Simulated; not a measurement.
Pb under changes of volume

One of the cells (40.672 Å³/atom); the others are scaled copies at fixed shape and fractional positions:

```
CELL_PARAMETERS angstrom
0.00000 3.43900 3.43900
3.43900 0.00000 3.43900
3.43900 3.43900 0.00000
ATOMIC_POSITIONS crystal
Pb 0.25000 0.25000 0.25000
Pb 0.00000 0.00000 0.00000
```

This isn't the form of Pb at room conditions, which is fcc.

- Program: an electronic-structure code
- Functional: r2SCAN
- Potentials or basis: all-electron LAPW, scalar-relativistic
- Cutoff: 231 eV (chosen from the basis error)
- Basis error allowed: 0.001 eV/atom
- k mesh: 7 × 7 × 7
- Occupations: fermi-dirac, width 0.05 eV
- Spin: no spin polarisation

```tsv
volume (Å³/atom)	energy over the lowest point (meV/atom)	pressure (GPa)
38.232	38.86	3.6
39.045	?	?
39.859	11.71	1.8
40.672	4.36	1.1
41.486	0.60	0.4
42.299	0.00	-0.2
43.112	2.27	-0.7
```

Question: What does the run at 39.045 Å³/atom give?

Answer: Energy over the lowest point 23.05 meV/atom; pressure 2.7 GPa.

Worked out: A Birch-Murnaghan fit of order 3 (a polynomial in V^(-2/3)) to the other rows has its minimum at 42.05 Å³/atom with B0 = V·E''(V) = 30 GPa and B' = 4.8. It gives 23.05 meV/atom at 39.045 Å³/atom, against the run's 23.05, and -dE/dV = 2.7 GPa, against 2.7.

Energies are extrapolated to zero smearing.

Cost: 7 timed runs behind this (r2SCAN single point; inputs of 2 atoms) took 55 to 83 s of wall time each (median 68 s), on one thread of Intel Xeon at 2.5 GHz (Skylake/Cascade Lake). Launch command: `dft run input.yaml --threads 1 --pin off --max-ram 3072MiB --backend cpu --events-out ev --progress --plain --runs-dir out`. The hosts were shared with other jobs. The program was a development build.
